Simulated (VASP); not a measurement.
# HgS (Fm-3m) in VASP: further runs

The runs below take HgS through single point, relaxation of cell and atoms, with LDA.

Everything below comes from runs of VASP 6.6.1. Logs are shortened: lines on timing, memory, paths and dates and some standing lists are left out, and cuts for length are marked.

## (1) The structure

The structure is cubic, space group Fm-3m (No. 225). The conventional cell has a = 5.489 Å, b = 5.489 Å, c = 5.489 Å, α = 90.00°, β = 90.00°, γ = 90.00°. Hg (site symmetry m-3m) has 6 S at 2.74 Å as nearest neighbours. S (site symmetry m-3m) is surrounded by 6 Hg at 2.74 Å.

Measurements of this composition are mostly on another form, of space group No. 152.

## (2) Single point, LDA (relaxed again under DFT LDA, scalar-relativistic, plane waves, PAW)

INCAR

```
SYSTEM = HgS
  PREC = Accurate
  ENCUT = 520
  EDIFF = 1E-6
  ISMEAR = 0
  SIGMA = 0.1
  LREAL = .False.
  LASPH = .True.
  NELM = 100
  ALGO = Normal
  ISIF = 2
  LWAVE = .False.
  LCHARG = .False.
  NBANDS = 16
```

KPOINTS

```
regular mesh
0
Gamma
  14 14 14
  0 0 0
```

POSCAR

```
HgS
1.0
    0.0000000000      2.6991441269      2.6991441269
    2.6991441269      0.0000000000      2.6991441269
    2.6991441269      2.6991441269      0.0000000000
Hg S
1 1
Direct
    0.0000000000      0.0000000000      0.0000000000
    0.5000000000      0.5000000000      0.5000000000
```

Potentials or basis: VASP PAW LDA potentials, release 64 (Hg, S).

Launch:

```
$ cat potpaw_LDA.64/Hg/POTCAR potpaw_LDA.64/S/POTCAR > POTCAR
$ mpirun -np 1 vasp_std > vasp.out
```

OUTCAR:

```text
SYSTEM = HgS
   PREC = Accurate
   ENCUT = 520
   EDIFF = 1E-6
   ISMEAR = 0
   LREAL = .False.
   LASPH = .True.
   NELM = 100
   ISIF = 2

 ion  position               nearest neighbor table
   1  0.000  0.000  0.000-   2 2.70   2 2.70   2 2.70   2 2.70   2 2.70   2 2.70
   2  0.500  0.500  0.500-   1 2.70   1 2.70   1 2.70   1 2.70   1 2.70   1 2.70

  LATTYP: Found a face centered cubic cell.
 ALAT       =     5.3982882538

  Lattice vectors:

 A1 = (   0.0000000000,   2.6991441269,   2.6991441269)
 A2 = (   2.6991441269,   0.0000000000,   2.6991441269)
 A3 = (   2.6991441269,   2.6991441269,   0.0000000000)

Analysis of symmetry for initial positions (statically):
=====================================================================
 Subroutine PRICEL returns:
 Original cell was already a primitive cell.

 Routine SETGRP: Setting up the symmetry group for a
 face centered cubic supercell.

 Subroutine GETGRP returns: Found 48 space group operations
 (whereof 48 operations were pure point group operations)
 out of a pool of 48 trial point group operations.

The static configuration has the point symmetry O_h .

Analysis of symmetry for dynamics (positions and initial velocities):
=====================================================================
 Subroutine PRICEL returns:
 Original cell was already a primitive cell.

 Routine SETGRP: Setting up the symmetry group for a
 face centered cubic supercell.

 Subroutine GETGRP returns: Found 48 space group operations
 (whereof 48 operations were pure point group operations)
 out of a pool of 48 trial point group operations.

The dynamic configuration has the point symmetry O_h .

 Subroutine INISYM returns: Found 48 space group operations
 (whereof 48 operations are pure point group operations),
 and found     1 'primitive' translations

----------------------------------------------------------------------------------------

                                     Primitive cell

  volume of cell :      39.3286

  direct lattice vectors                    reciprocal lattice vectors
     0.000000000  2.699144127  2.699144127    -0.185243906  0.185243906  0.185243906
     2.699144127  0.000000000  2.699144127     0.185243906 -0.185243906  0.185243906
     2.699144127  2.699144127  0.000000000     0.185243906  0.185243906 -0.185243906

  length of vectors
     3.817166231  3.817166231  3.817166231     0.320851856  0.320851856  0.320851856

  position of ions in fractional coordinates (direct lattice)
     0.000000000  0.000000000  0.000000000
     0.500000000  0.500000000  0.500000000

  ion indices of the primitive-cell ions
   primitive index   ion index
                 1           1
                 2           2

----------------------------------------------------------------------------------------

 KPOINTS: regular mesh

Automatic generation of k-mesh.
 Grid dimensions read from file:
 generate k-points for:   14   14   14

 Generating k-lattice:

  Cartesian coordinates                     Fractional coordinates (reciprocal lattice)
    -0.013231708  0.013231708  0.013231708     0.071428571  0.000000000  0.000000000
     0.013231708 -0.013231708  0.013231708     0.000000000  0.071428571  0.000000000
     0.013231708  0.013231708 -0.013231708     0.000000000  0.000000000  0.071428571

  Length of vectors
     0.022917990  0.022917990  0.022917990

  Shift w.r.t. Gamma in fractional coordinates (k-lattice)
     0.000000000  0.000000000  0.000000000

 Subroutine IBZKPT returns following result:
 ===========================================

 Found    104 irreducible k-points:

 Following reciprocal coordinates:
            Coordinates               Weight
  0.000000  0.000000  0.000000      1.000000
  0.071429  0.000000  0.000000      8.000000
  0.142857  0.000000  0.000000      8.000000
  0.214286  0.000000  0.000000      8.000000
  0.285714  0.000000  0.000000      8.000000
  0.357143  0.000000  0.000000      8.000000
[... 16 lines left out ...]
  0.214286  0.142857  0.000000     24.000000
  0.285714  0.142857  0.000000     24.000000
 [... further k-points ...]
   k-points           NKPTS =    104   k-points in BZ     NKDIM =    104   number of bands    NBANDS=     16
   number of dos      NEDOS =    301   number of ions     NIONS =      2
   total plane-waves  NPLWV =  21952
   dimension x,y,z NGX =    28 NGY =   28 NGZ =   28
   dimension x,y,z NGXF=    56 NGYF=   56 NGZF=   56
   ions per type =               1   1
   NGX,Y,Z   is equivalent  to a cutoff of  12.19, 12.19, 12.19 a.u.
   NGXF,Y,Z  is equivalent  to a cutoff of  24.39, 24.39, 24.39 a.u.
 SYSTEM =  HgS
   PREC   = accura    normal or accurate (medium, high low for compatibility)
   ISTART =      0    job   : 0-new  1-cont  2-samecut
   ICHARG =      2    charge: 1-file 2-atom 10-const
   ISPIN  =      1    spin polarized calculation?
   LNONCOLLINEAR =      F non collinear calculations
   LSORBIT =      F    spin-orbit coupling
   LASPH  =      T    aspherical Exc in radial PAW
   ENCUT  =  520.0 eV  38.22 Ry    6.18 a.u.   7.10  7.10  7.10*2*pi/ulx,y,z
   NELM   =    100;   NELMIN=  2; NELMDL= -5     # of ELM steps
   EDIFF  = 0.1E-05   stopping-criterion for ELM
   LREAL  =      F    real-space projection
   EDIFFG = 0.1E-04   stopping-criterion for IOM
   NSW    =      0    number of steps for IOM
   IBRION =     -1    ionic relax: 0-MD 1-quasi-New 2-CG
   NFREE  =      0    steps in history (QN), initial steepest desc. (CG)
   ISIF   =      2    stress and relaxation
   ISYM   =      2    0-nonsym 1-usesym 2-fastsym
   POTIM  = 0.5000    time-step for ionic-motion
   TEBEG  =    0.0;   TEEND  =   0.0 temperature during run
   PSTRESS=    0.0 pullay stress
   NELECT =      18.0000    total number of electrons
   NUPDOWN=      -1.0000    fix difference up-down
   EMIN   =  10.00;   EMAX   =-10.00  energy-range for DOS
   EFERMI =   0.00;   METHOD = LEGACY
   ISMEAR =     0;   SIGMA  =   0.10  broadening in eV -4-tet -1-fermi 0-gaus
   EFERMI_NEDOS =   21; number of points for ismear=-14 and -15
   IALGO  =     38    algorithm
   IMIX   =      4    mixing-type and parameters
     AMIX     =   0.40;   BMIX     =  1.00
     AMIX_MAG =   1.60;   BMIX_MAG =  1.00
  volume/ion in A,a.u.               =      19.66       132.70
  Fermi-wavevector in a.u.,A,eV,Ry     =   1.261623  2.384122 21.656292  1.591693
  Thomas-Fermi vector in A             =   2.395073
   LORBIT       =      0    0 simple, 1 ext, 2 COOP (PROOUT), +10 PAW based schemes
   GGA     = CA    functional components
   LHFCALC =     F    Hartree Fock is set to
   AEXX    =    0.0000 exact exchange contribution
   IVDW    =     0    specifies the selected vdW correction
   LEPSILON=     F    determine dielectric tensor
   LRPA    =     F    only Hartree local field effects (RPA)
 non-spin polarized calculation
 Gauss-broadening in eV      SIGMA  =   0.10
  energy-cutoff  :      520.00
  volume of cell :       39.33
 maximum number of plane-waves:      1071
   NGX = 15   NGY = 15   NGZ = 15

 number of electron      17.9999997 magnetization

 Free energy of the ion-electron system (eV)
  ---------------------------------------------------
  ext. energy  EPLUGINS =         0.00000000
  ---------------------------------------------------
  free energy    TOTEN  =        -5.78526606 eV

  energy without entropy =       -5.78100895  energy(sigma->0) =       -5.78313750

 E-fermi :   4.0724     XC(G=0): -11.1372

 val. band max:        4.0337514890   @ k =  -0.2143   0.1429   0.0000
 cond. band min:       4.0879288949   @ k =   0.5000   0.0714   0.0000
 fundamental gap:      0.0541774060
 Fermi energy:         4.0724369358

 k-point     1 :       0.0000    0.0000    0.0000
  band No.  band energies     occupation
      1      -9.8345      2.00000
      2      -2.5345      2.00000
      3      -2.5345      2.00000
      4      -2.5341      2.00000
      5      -2.5341      2.00000
      6      -2.5341      2.00000
[... 8 lines left out ...]
     15      15.4302      0.00000
     16      15.4302      0.00000

 k-point     2 :       0.0714    0.0000    0.0000
  band No.  band energies     occupation
      1      -9.7804      2.00000
      2      -2.5775      2.00000
      3      -2.5775      2.00000
      4      -2.5511      2.00000
      5      -2.5140      2.00000
      6      -2.5140      2.00000
[... 8 lines left out ...]
     15      14.9159      0.00000
     16      14.9159      0.00000

 k-point     3 :       0.1429    0.0000    0.0000
  band No.  band energies     occupation
      1      -9.6222      2.00000
      2      -2.6926      2.00000
      3      -2.6926      2.00000
      4      -2.6120      2.00000
      5      -2.4571      2.00000
      6      -2.4571      2.00000
[... 8 lines left out ...]
     15      14.6632      0.00000
     16      14.7223      0.00000

 k-point     4 :       0.2143    0.0000    0.0000
  band No.  band energies     occupation
      1      -9.3738      2.00000
      2      -2.8470      2.00000
      3      -2.8470      2.00000
      4      -2.7484      2.00000
      5      -2.3732      2.00000
      6      -2.3732      2.00000
[... 8 lines left out ...]
     15      14.8848      0.00000
     16      14.8848      0.00000
[... 324 lines left out ...]
 k-point    22 :       0.1429    0.1429    0.0000
  band No.  band energies     occupation
      1      -9.5647      2.00000
      2      -2.8903      2.00000
      3      -2.6002      2.00000
      4      -2.4933      2.00000
      5      -2.4759      2.00000
      6      -2.4759      2.00000
[... 8 lines left out ...]
     15      16.9249      0.00000
     16      17.2004      0.00000

 k-point    23 :       0.2143    0.1429    0.0000
  band No.  band energies     occupation
      1      -9.3976      2.00000
      2      -3.0383      2.00000
      3      -2.6438      2.00000
      4      -2.5721      2.00000
      5      -2.4333      2.00000
      6      -2.3726      2.00000
[... 8 lines left out ...]
     15      16.7482      0.00000
     16      16.8906      0.00000

 k-point    24 :       0.2857    0.1429    0.0000
  band No.  band energies     occupation
      1      -9.1595      2.00000
      2      -3.1806      2.00000
      3      -2.7224      2.00000
      4      -2.7059      2.00000
      5      -2.3706      2.00000
      6      -2.2619      2.00000
[... 8 lines left out ...]
     15      16.6393      0.00000
     16      16.6463      0.00000

 [... further k-points ...]

------------------------ aborting loop because EDIFF is reached ----------------------------------------

  FORCE on cell =-STRESS in cart. coord.  units (eV):
  Direction    XX          YY          ZZ          XY          YZ          ZX
  --------------------------------------------------------------------------------------
  -------------------------------------------------------------------------------------
  Total        0.2202649      0.2202649      0.2202649      0.0000000     -0.0000000      0.0000000
  in kB        8.9732079      8.9732079      8.9732079      0.0000000     -0.0000000      0.0000000
  external PRESSURE =       8.9732079 kB  Pullay stress =       0.0000000 kB

 VOLUME and BASIS-vectors are now :
 -----------------------------------------------------------------------------
  energy-cutoff  :      520.00
  volume of cell :       39.33
      direct lattice vectors                 reciprocal lattice vectors
     0.000000000  2.699144127  2.699144127    -0.185243906  0.185243906  0.185243906
     2.699144127  0.000000000  2.699144127     0.185243906 -0.185243906  0.185243906
     2.699144127  2.699144127  0.000000000     0.185243906  0.185243906 -0.185243906

 POSITION                                       TOTAL-FORCE (eV/Angst)
 -----------------------------------------------------------------------------------
      0.00000      0.00000      0.00000        -0.000000     -0.000000     -0.000000
      2.69914      2.69914      2.69914         0.000000      0.000000      0.000000
 -----------------------------------------------------------------------------------
    total drift:                                0.000000      0.000000      0.000000

  FREE ENERGIE OF THE ION-ELECTRON SYSTEM (eV)
  ---------------------------------------------------
  free  energy   TOTEN  =        -5.7852660592 eV

  energy  without entropy=       -5.7810089457  energy(sigma->0) =       -5.78313750
```

Wall time 41 s (1 thread of Intel Xeon Platinum 8259CL at 2.50GHz (Skylake/Cascade Lake), shared host); peak memory 0.19 GiB.

What came out:

```
Free energy            : -5.7853 eV
Pressure               : 0.9 GPa
Band gap on the k mesh : none (metal or under the smearing width)
```

Spin-orbit coupling is left out, which matters for the levels of Hg.

## (3) Relaxation of cell and atoms, LDA

INCAR

```
SYSTEM = HgS
PREC     = Accurate       ! precision mode
ENCUT    = 600            ! plane-wave cutoff, eV
EDIFF    = 1E-6           ! SCF threshold, eV
ISMEAR   = 0              ! smearing method
SIGMA    = 0.1            ! smearing width, eV
LREAL    = .False.        ! projectors in reciprocal space
LASPH    = .True.         ! aspherical terms in the spheres
NELM     = 100            ! most SCF steps
ALGO     = Normal         ! electronic algorithm
ISIF     = 3              ! what is computed and relaxed
LWAVE    = .False.        ! write WAVECAR
LCHARG   = .False.        ! write CHGCAR
GGA      = CA             ! functional
IBRION   = 2              ! ionic algorithm
NSW      = 70             ! ionic steps
EDIFFG   = -0.005         ! ionic threshold
```

KPOINTS

```
Automatic mesh
0
Gamma
  14 14 14
  0 0 0
```

POSCAR

```
HgS
1.0
    0.0000000000      2.7446653770      2.7446653770
    2.7446653770      0.0000000000      2.7446653770
    2.7446653770      2.7446653770      0.0000000000
Hg S
1 1
Direct
    0.0000000000      0.0000000000      0.0000000000
    0.5000000000      0.5000000000      0.5000000000
```

Potentials or basis: VASP PAW LDA potentials, release 64 (Hg, S).

Launch:

```
$ cat potpaw_LDA.64/Hg/POTCAR potpaw_LDA.64/S/POTCAR > POTCAR
$ mpirun -np 1 vasp_std > vasp.out
```

Run time: 86 s. Hardware: 1 thread of Intel Xeon Platinum 8259CL at 2.50GHz (Skylake/Cascade Lake), shared host; peak memory 0.21 GiB.

The run converged. Its results:

```yaml
Free_energy: -5.7867 eV
Relaxed_volume: 19.85 Å³/atom
Relaxed_cell: a = 3.829 Å, b = 3.829 Å, c = 3.829 Å, α = 60.00°, β = 60.00°, γ = 60.00°
Space_group_after_relaxing_to_0.05_Å: Fm-3m (No. 225)
Energy_gained_by_relaxing: 8.7 meV/atom
Ionic_steps: 4
Pressure_after_relaxing: 0.0 GPa
Band_gap_on_the_k_mesh: none (metal or under the smearing width)
```

The path:
| step | energy change (eV) | largest force (eV/Å) | pressure (GPa) | volume (Å³) |
| --- | --- | --- | --- | --- |
| 1 | 0.0000 | 0.0000 | -3.34 | 41.35 |
| 2 | -0.0116 | 0.0000 | 2.18 | 38.82 |
| 3 | -0.0175 | 0.0000 | -0.07 | 39.73 |
| 4 | -0.0175 | 0.0000 | 0.02 | 39.69 |

Final structure:
```cif
data_structure
_symmetry_space_group_name_H-M 'P 1'
_symmetry_Int_Tables_number 1
_cell_length_a 3.8290
_cell_length_b 3.8290
_cell_length_c 3.8290
_cell_angle_alpha 60.000
_cell_angle_beta 60.000
_cell_angle_gamma 60.000
_cell_volume 39.69
loop_
_atom_site_label
_atom_site_type_symbol
_atom_site_fract_x
_atom_site_fract_y
_atom_site_fract_z
_atom_site_occupancy
Hg1 Hg 0.00000 0.00000 0.00000 1
S1 S 0.50000 0.50000 0.50000 1
```

Levels at points of the mesh, in eV from the Fermi level:
```
           k point  band 6  band 7  band 8  band 9  band 10  band 11  band 12  band 13
(0.00, 0.00, 0.00)   -6.56   -1.44   -1.44   -1.44    -0.69     9.62     9.62     9.62
(0.50, 0.00, 0.00)   -6.14   -5.16    0.22    0.22     2.86     5.30     5.38     5.38
(0.50, 0.50, 0.00)   -5.24   -5.04   -2.87   -2.87    -1.87     6.54     9.34    10.97
```
